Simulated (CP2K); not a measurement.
**TiAu under changes of volume**

One of the cells (17.228 Å³/atom); the others are scaled copies at fixed shape and fractional positions:

```
CELL_PARAMETERS angstrom
3.25400 0.00000 0.00000
0.00000 3.25400 0.00000
0.00000 0.00000 3.25400
ATOMIC_POSITIONS crystal
Au 0.00000 0.00000 0.00000
Ti 0.50000 0.50000 0.50000
```

Measurements of this composition are mostly on another form, of space group No. 51.

| Item | Value |
| --- | --- |
| Program | CP2K 2026.2 |
| Functional | LDA |
| Potentials or basis | GTH_POTENTIALS Au GTH-PADE-q11, Ti GTH-PADE-q12; TZVP-MOLOPT-PBE-GTH basis |
| Density cutoff | 6803 eV |
| k mesh | 8 × 8 × 8 |
| Occupations | fermi-dirac, width 0.05 eV |
| Spin | no spin polarisation |

```csv
volume (Å³/atom),energy over the lowest point (meV/atom),pressure (GPa)
16.194,0.44,2.1
16.538,0.00,-1.4
16.883,?,?
17.228,20.03,-7.5
17.572,38.97,-9.9
17.917,62.95,-12.2
18.261,91.40,-14.1
```

Question: What does the run at 16.883 Å³/atom give?

Answer: Energy over the lowest point 6.80 meV/atom; pressure -4.6 GPa.

Worked out: A Birch-Murnaghan fit of order 3 (a polynomial in V^(-2/3)) to the other rows has its minimum at 16.38 Å³/atom with B0 = V·E''(V) = 169 GPa and B' = 4.7. It gives 6.80 meV/atom at 16.883 Å³/atom, against the run's 6.80, and -dE/dV = -4.7 GPa, against -4.6.

Energies are extrapolated to zero smearing.

Caveats: with these potentials and basis sets, volumes of gold and of layered tellurides can stand 1.5 % and more from those of plane-wave programs; the basis of atomic orbitals isn't converged, which shifts pressures, moduli and gaps.

Cost: 7 timed runs behind this (LDA single point; inputs of 2 atoms) took 51 to 86 s of wall time each (median 82 s), on one thread of Arm Neoverse V2. Launch command: `OMP_NUM_THREADS=1 cp2k.psmp -i tiau_eos.inp -o tiau_eos.out`. The hosts were shared with other jobs.
